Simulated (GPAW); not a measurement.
The system is K2S.

```
K S
1.0
     0.00000    3.70694    3.70694
     3.70694    0.00000    3.70694
     3.70694    3.70694    0.00000
K S
2 1
Direct
  0.25000 0.25000 0.25000
  0.75000 0.75000 0.75000
  0.00000 0.00000 0.00000
```

The cell is a database's computed one.

Base run:

* Program: GPAW 26.7.0
* Functional: PBE
* Potentials or basis: GPAW PAW data sets (gpaw-data 1.2.1)
* Cutoff: 450 eV
* Basis: pw
* k mesh: 5 × 5 × 5
* Occupations: fermi-dirac, width 0.05 eV
* Spin: no spin polarisation

Its results: band gap on the k mesh 2.38 eV, indirect (least direct gap 2.56 eV).

**Question.** The run is repeated on the same cell with these changes: functional from PBE to HSE06; k mesh from 5 × 5 × 5 to 4 × 4 × 4. What comes out?

**Answer.** Band gap on the k mesh 3.26 eV, indirect (least direct gap 3.44 eV).

Several settings changed at once, so the effect can't be laid on one alone.

Caveats: an odd mesh through Γ misses points on the zone boundary, where band edges often lie (some runs); exact exchange converges slowly with the k mesh, and this mesh is small (some runs).

Wall time of the runs with 3 atoms in the input: PBE single point, 11 s on one thread; HSE06 single point, 17 min on 8 MPI ranks. They ran on Arm Neoverse V2. The times give a sense of scale, and aren't a controlled comparison. The hosts were shared with other jobs.
